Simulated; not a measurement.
CsH under changes of volume

One of the cells (32.401 Å³/atom); the others are scaled copies at fixed shape and fractional positions:

```
CELL_PARAMETERS angstrom
0.00000 3.18800 3.18800
3.18800 0.00000 3.18800
3.18800 3.18800 0.00000
ATOMIC_POSITIONS crystal
Cs 0.00000 0.00000 0.00000
H 0.50000 0.50000 0.50000
```

* Program: an electronic-structure code
* Functional: PBE
* Potentials or basis: built-in PAW
* Cutoff: 420 eV (not typed: the program's choice for these potentials)
* k mesh: 7 × 7 × 7
* Occupations: fermi-dirac, width 0.05 eV
* Spin: no spin polarisation

```csv
volume (Å³/atom),energy over the lowest point (meV/atom),pressure (GPa),gap on the mesh (eV)
30.457,7.89,1.0,2.51
31.105,?,?,?
31.753,2.16,0.5,2.56
32.401,0.67,0.3,2.57
33.049,0.00,0.1,2.59
33.697,0.06,-0.1,2.60
34.345,0.81,-0.3,2.62
```

Task: What does the run at 31.105 Å³/atom give?

Result: Energy over the lowest point 4.53 meV/atom; pressure 0.7 GPa; gap on the mesh 2.53 eV.

Worked out: A Birch-Murnaghan fit of order 3 (a polynomial in V^(-2/3)) to the other rows has its minimum at 33.31 Å³/atom with B0 = V·E''(V) = 9.1 GPa and B' = 3.6. It gives 4.54 meV/atom at 31.105 Å³/atom, against the run's 4.53, and -dE/dV = 0.7 GPa, against 0.7. A parabola through the other rows of the gap, of slope 1.03 eV per unit of ln V (its deformation potential) there, gives 2.53 eV, against the run's 2.53.

Energies are extrapolated to zero smearing.

Caveats: odd divisions of the mesh miss points on the zone boundary, where band edges often lie, so the gap on the mesh can be too wide; spin-orbit coupling is left out, which moves the levels of the heavy elements.

A mesh can miss the band edges.

Time and hardware: 7 timed runs behind this (PBE single point; inputs of 2 atoms) took 0.62 to 0.77 s of wall time each (median 0.74 s), on 2 threads of Arm Neoverse V1. Launch command: `dft run input.yaml --threads 2 --pin off --max-ram 5120MiB --backend cpu --events-out ev --progress --plain --runs-dir out`. The hosts were shared, and the program was a development build.
